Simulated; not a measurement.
Computed with DFT PBE, scalar-relativistic, plane waves, PAW. Settings: cutoff 420 eV, Γ-centred meshes spaced at most about 0.3 Å⁻¹, and about 0.25 Å⁻¹ or finer for metals (2π included), Gaussian smearing. No spin polarisation in the final relaxations.

These are static total energies at zero pressure. Lower structures may exist.

Task: Order these relaxed structures of HfTe3 by energy, lowest first, with the energy over the lowest of them.
A.

Space group P4mm (No. 99). a = 4.918 Å, b = 4.918 Å, c = 7.838 Å, α = 90.00°, β = 90.00°, γ = 90.00°
```csv
atom,site,symmetry,x,y,z
Hf,1a,4mm,0.0000,0.0000,0.6559
Te,2c,2mm.,0.5000,0.0000,0.8399
Te,1a,4mm,0.0000,0.0000,0.3209
```

B.

Space group P2_1/m (No. 11). a = 5.954 Å, b = 3.914 Å, c = 10.594 Å, α = 90.00°, β = 93.75°, γ = 90.00°
| atom | site | symmetry | x | y | z |
| --- | --- | --- | --- | --- | --- |
| Hf | 2e | m | 0.2690 | 0.7500 | 0.1610 |
| Te | 2e | m | 0.4697 | 0.7500 | 0.6813 |
| Te | 2e | m | 0.7560 | 0.7500 | 0.0495 |
| Te | 2e | m | 0.9548 | 0.7500 | 0.6806 |

C.

Space group Im-3m (No. 229). a = 6.128 Å, b = 6.128 Å, c = 6.128 Å, α = 90.00°, β = 90.00°, γ = 90.00°
```json
{"atom": "Hf", "site": "2a", "symmetry": "m-3m", "x": "0.0000", "y": "0.0000", "z": "0.0000"}
{"atom": "Te", "site": "6b", "symmetry": "4/mm.m", "x": "0.5000", "y": "0.0000", "z": "0.0000"}
```

Result: B (0 meV/atom), A (480 meV/atom), C (724 meV/atom). Forms: B P2_1/m; A P4mm; C Im-3m. Counting Te atoms around Hf (those within 1.25 times the shortest such distance or 1.15 times the sum of covalent radii, 1.27 where that leaves under three): B has Hf 8; A has Hf 5; C has Hf 6. B holds Te–Te pairs (shortest 2.89 Å) (bonds between like non-metal atoms; other contacts aren't counted).

Weakly bound directions are ill-defined at this level, which has no dispersion term (P2_1/m, P4mm), and this can change margins and order among such cells. Spin–orbit coupling, which can matter for Hf and Te, is left out. The P2_1/m cell at 30.8 Å³/atom was relaxed from a Materials Project cell. Cells relaxed within their symmetry can be saddle points. Some structure types and database cells were kept out of the candidates from the start, so a known form may be missing.

Run times: 3 of the runs behind this (PBE cell relaxation; inputs of 4 to 8 atoms) took 81 s to 14 min of wall time each, on one thread of Arm Neoverse V1. Launch command: `dft run input.yaml --threads 1 --pin off --max-ram 2560MiB --backend cpu --events-out ev --progress --plain --runs-dir out`. The hosts were shared, and the program was a development build.
